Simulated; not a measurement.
# Zone-centre phonons of Li₄HN: input and output

The calculation used DFT PBEsol, scalar-relativistic, plane waves, PAW.

Launched with:
```bash
dft run input.yaml --threads 4 --pin off --max-ram 12288MiB --backend cpu --events-out ev --progress --plain --runs-dir out
```

Input (bare energies are in eV):
```yaml
crystal:
  lattice:
    - [-2.4056365687, 2.4056365687, 4.9054854204]
    - [2.4056365687, -2.4056365687, 4.9054854204]
    - [2.4056365687, 2.4056365687, -4.9054854204]
  atoms:
    - { symbol: Li, position: [0.7005914139, 0.5992907353, 0.4842517803] }
    - { symbol: Li, position: [0.3492907353, 0.365038955, 0.3986993214] }
    - { symbol: Li, position: [0.115038955, 0.2163396336, 0.5157482197] }
    - { symbol: Li, position: [0.9663396336, 0.9505914139, 0.6013006786] }
    - { symbol: Li, position: [0.0494085861, 0.6507092647, 0.0157482197] }
    - { symbol: Li, position: [0.4007092647, 0.884961045, 0.1013006786] }
    - { symbol: Li, position: [0.634961045, 0.0336603664, 0.9842517803] }
    - { symbol: Li, position: [0.7836603664, 0.2994085861, 0.8986993214] }
    - { symbol: H, position: [0.25, 0.75, 0.5] }
    - { symbol: H, position: [0.5, 0.5, 0.0] }
    - { symbol: "N", position: [0.75, 0.25, 0.5] }
    - { symbol: "N", position: [0.0, 0.0, 0.0] }
basis:
  ecutwfc: 420
kpoints:
  mp_grid: { grid: [8, 8, 8] }
hamiltonian:
  xc: pbesol
scf:
  occupations: { method: fixed }
output:
  eigenvalues: true
phonons:
  method: dfpt
  dielectric: true
  rigid_motions: translations
```

The end of the output:
```
--- Phonons (Γ-DFPT): 7 representative perturbations + reference, on 260 of 512 k-points (Σ response iterations 23) ---
  k mesh reduced under 1 symmetry operation, with k and −k counted as one. Each operation leaves every solved perturbation unchanged. A smaller set is not considered because the run solves the response ...
  ASR residual: 4.209e-5 → 0.000e0 eV/Å²; symmetrization residual: 7.658e-7 eV/Å²
  ASR residual per site (eV/Å²): 1.18e-5 1.18e-5 1.18e-5 1.18e-5 1.18e-5 1.18e-5 1.18e-5 1.18e-5 6.80e-6 6.80e-6 4.21e-5 4.21e-5
  Γ frequencies (cm⁻¹): 0.00 0.00 0.00 174.01 199.69 199.69 222.20 260.59 275.53 275.53 283.83 322.19 399.39 399.39 411.83 411.83 448.48 461.14 470.78 476.04 476.04 491.74 491.74 547.62 556.74 570.01 573.22 573.22 600.07 602.53 699.94 ...
  ε∞ (high-frequency dielectric tensor):
        5.539391     0.000000     0.000000
        0.000000     5.539391     0.000000
        0.000000     0.000000     4.891459
  ε⁰ (static dielectric tensor: ions relaxed, cell fixed):
       12.652044    -0.000000    -0.000000
       -0.000000    12.652044    -0.000000
       -0.000000    -0.000000    10.061036
  ε⁰ − ε∞ (ionic part):
        7.112653    -0.000000    -0.000000
       -0.000000     7.112653    -0.000000
       -0.000000    -0.000000     5.169577
  softest optical mode at Γ: 174.01 cm⁻¹; the repairs (sum rule, projections) moved no ω² at Γ by more than (3.07 cm⁻¹)²
  Born effective charges Z* (e; rows j = field, columns β = displacement):
    site 0:
         0.85946   -0.02481    0.01088
        -0.03400    0.82433    0.00118
         0.02501   -0.02892    0.82354
    site 1:
         0.82433    0.03400   -0.00118
         0.02481    0.85946    0.01088
         0.02892    0.02501    0.82354
    site 2:
         0.85946   -0.02481   -0.01088
        -0.03400    0.82433   -0.00118
        -0.02501    0.02892    0.82354
    site 3:
         0.82433    0.03400    0.00118
         0.02481    0.85946   -0.01088
        -0.02892   -0.02501    0.82354
    site 4:
         0.85946   -0.02481    0.01088
        -0.03400    0.82433    0.00118
         0.02501   -0.02892    0.82354
    site 5:
         0.82433    0.03400   -0.00118
         0.02481    0.85946    0.01088
         0.02892    0.02501    0.82354
    site 6:
         0.85946   -0.02481   -0.01088
        -0.03400    0.82433   -0.00118
        -0.02501    0.02892    0.82354
    site 7:
         0.82433    0.03400    0.00118
         0.02481    0.85946   -0.01088
        -0.02892   -0.02501    0.82354
    site 8:
        -0.95570    0.02830    0.00000
        -0.02830   -0.95570    0.00000
         0.00000   -0.00000   -0.90265
    site 9:
        -0.95570    0.02830    0.00000
        -0.02830   -0.95570    0.00000
        -0.00000   -0.00000   -0.90265
    site 10:
        -2.41188   -0.04667    0.00000
         0.04667   -2.41188    0.00000
         0.00000   -0.00000   -2.39151
    site 11:
        -2.41188   -0.04667    0.00000
         0.04667   -2.41188    0.00000
         0.00000    0.00000   -2.39151
  Z* charge neutrality: 2.529e-3 e pre-enforcement
  solved inside a basis spanned on kpoints, on 8×8×8 k-points, its susceptibility summed on 10×10×12: ε∞ is read to err by 1.7e-2, Z* by 8.7e-3 e (field_mesh: kpoints solves on kpoints); Z* is corrected for ...
  optical modes at Γ without the LO–TO term, one row a degenerate level:
      ω (cm⁻¹) modes IR ((D/Å)²/amu)
        174.01      1             0.0000
        199.69      2            14.5688
        222.20      1             0.0000
        260.59      1             1.8250
        275.53      2             0.0000
        283.83      1             0.0000
        322.19      1             0.0000
        399.39      2             0.0000
        411.83      2            12.7295
        448.48      1            34.2849
        461.14      1             0.0000
        470.78      1             0.0000
        476.04      2             0.0000
        491.74      2            49.4020
        547.62      1             0.0000
        556.74      1             0.1068
        570.01      1             0.0000
        573.22      2             0.0000
        600.07      1             0.0000
        602.53      1             0.0000
        699.94      1            37.9961
        789.88      1             0.0000
        858.86      2            83.0981
        896.77      2             0.0000
  optical modes at Γ + LO–TO along q̂ = [1.0000, 0.0000, 0.0000]:
      ω (cm⁻¹) modes IR ((D/Å)²/amu)
        174.01      1             0.0000
        199.69      1             7.2844
        222.20      1             0.0000
        230.93      1             2.0959
        260.59      1             1.8250
        275.53      2             0.0000
        283.83      1             0.0000
        322.19      1             0.0000
        399.39      2             0.0000
        411.83      1             6.3647
        422.61      1             1.0192
        448.48      1            34.2849
        461.14      1             0.0000
        470.78      1             0.0000
        476.04      2             0.0000
        491.74      1            24.7010
        547.62      1             0.0000
        556.74      1             0.1068
        563.80      1            17.7883
        570.01      1             0.0000
        573.22      2             0.0000
        600.07      1             0.0000
        602.53      1             0.0000
        699.94      1            37.9961
        789.88      1             0.0000
        858.86      1            41.5490
        896.77      2             0.0000
        953.97      1            58.9958
  optical modes at Γ + LO–TO along q̂ = [0.0000, 1.0000, 0.0000]:
      ω (cm⁻¹) modes IR ((D/Å)²/amu)
        174.01      1             0.0000
        199.69      1             7.2844
        222.20      1             0.0000
        230.93      1             2.0959
        260.59      1             1.8250
        275.53      2             0.0000
        283.83      1             0.0000
        322.19      1             0.0000
        399.39      2             0.0000
        411.83      1             6.3647
        422.61      1             1.0192
        448.48      1            34.2849
        461.14      1             0.0000
        470.78      1             0.0000
        476.04      2             0.0000
        491.74      1            24.7010
        547.62      1             0.0000
        556.74      1             0.1068
        563.80      1            17.7883
        570.01      1             0.0000
        573.22      2             0.0000
        600.07      1             0.0000
        602.53      1             0.0000
        699.94      1            37.9961
        789.88      1             0.0000
        858.86      1            41.5490
        896.77      2             0.0000
        953.97      1            58.9958
  optical modes at Γ + LO–TO along q̂ = [0.0000, 0.0000, 1.0000]:
      ω (cm⁻¹) modes IR ((D/Å)²/amu)
        174.01      1             0.0000
        199.69      2            14.5688
        222.20      1             0.0000
        266.23      1             0.3240
        275.53      2             0.0000
        283.83      1             0.0000
        322.19      1             0.0000
        399.39      2             0.0000
        411.83      2            12.7295
        461.14      1             0.0000
        470.78      1             0.0000
        476.04      2             0.0000
        491.74      2            49.4020
        528.91      1            10.3291
        547.62      1             0.0000
        557.37      1             0.3083
        570.01      1             0.0000
        573.22      2             0.0000
        600.07      1             0.0000
        602.53      1             0.0000
        789.88      1             0.0000
        832.23      1            63.2515
        858.86      2            83.0981
        896.77      2             0.0000
```

The run took 3.7 min on 4 threads of Arm Neoverse V2, with other jobs on the host, peak memory 3.4 GiB.